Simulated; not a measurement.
**Ge: the effect of target pressure**

The system is Ge.

```
Ge
1.0
    -2.49590    2.65086    1.43695
     2.49590   -2.65086    1.43695
     2.49590    2.65086   -1.43695
Ge
2
Direct
  0.31406 0.06406 0.25000
  0.68594 0.93594 0.75000
```

This isn't the form of Ge at room conditions, which is diamond.

Alike in all runs:

| Property | Result |
| --- | --- |
| Program | unnamed code |
| Task | relaxation of cell and atoms |
| Functional | PBEsol |
| Potentials or basis | built-in PAW |
| Cutoff | 420 eV (not typed: the program's choice for these potentials) |
| k mesh | 11 × 11 × 11 |
| Occupations | fermi-dirac, width 0.05 eV |
| Spin | no spin polarisation |

Each run relaxes the cell or the atoms first.

| target pressure | relaxed volume (Å³/atom) |
| --- | --- |
| 0 GPa | 18.38 |
| 2 GPa | 17.94 |
| 5 GPa | 17.38 |
| 10 GPa | 16.61 |
| 20 GPa | 15.48 |
| 30 GPa | ? |

What does the run with target pressure 30 GPa give?

Relaxed volume 14.66 Å³/atom.

Worked out: In Murnaghan's law V^(-B') rises as a straight line in P. The other rows fit best with B' = 4.3, V0 = 18.38 Å³/atom and B0 = 79 GPa, which gives 14.67 Å³/atom at 30 GPa, against the run's 14.66.

Caveats: the plane-wave basis is chosen anew once the cell has moved, so the energies of steps on either side of that aren't comparable; the PAW data sets come from PBE, with cores solved anew for the run's functional, which leaves a small shift of forces and pressure; the volume moved by over 15 % (some runs).

Cost: 6 timed runs behind this (PBEsol cell relaxation; inputs of 2 atoms) needed 25 to 39 s of wall time each (median 32 s), on 2 threads of Arm Neoverse V2. Launch command: `dft run input.yaml --threads 2 --pin off --max-ram 5632MiB --backend cpu --events-out ev --progress --plain --runs-dir out`. The hosts were shared with other jobs. The program was a development build.
